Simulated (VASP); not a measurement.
The system is InTe.

```
Te In
1.0
     0.00000    3.08000    3.08000
     3.08000    0.00000    3.08000
     3.08000    3.08000    0.00000
Te In
1 1
Direct
  0.50000 0.50000 0.50000
  0.00000 0.00000 0.00000
```

* Program: VASP 6.6.1
* Task: relaxation of cell and atoms
* Functional: PBE
* Potentials or basis: VASP PAW PBE potentials, release 54 (Te, In)
* Cutoff: 580 eV
* k mesh: 8 × 8 × 8
* Occupations: fermi-dirac, width 0.05 eV
* Spin: no spin polarisation

At the start: pressure 3.1 GPa; volume 29.22 Å³/atom.

Task: Where does the relaxation end?

Result: Over 3 steps the energy falls by 18.0 meV/atom and the volume is 31.17 Å³/atom (+6.7 %); space group Fm-3m (No. 225, to 0.05 Å).

Step by step:
```
step  energy change (eV)  largest force (eV/Å)  pressure (GPa)  volume (Å³)
   1              0.0000                0.0000            3.15        58.44
   2             -0.0338                0.0000           -0.67        63.43
   3             -0.0361                0.0000            0.01        62.35
```

Final structure:
```xyz
2
Lattice="0.0000 3.1472 3.1472 3.1472 0.0000 3.1472 3.1472 3.1472 0.0000" Properties=species:S:1:pos:R:3 pbc="T T T"
Te    3.1472    3.1472    3.1472
In    0.0000    0.0000    0.0000
```

Cost: the PBE cell relaxation behind this (2 atoms in its input) took 27 s on one MPI rank of Intel Xeon 6975P-C (Granite Rapids). The command was `mpirun -np 1 vasp_std > vasp.out`. The host was shared with other jobs.
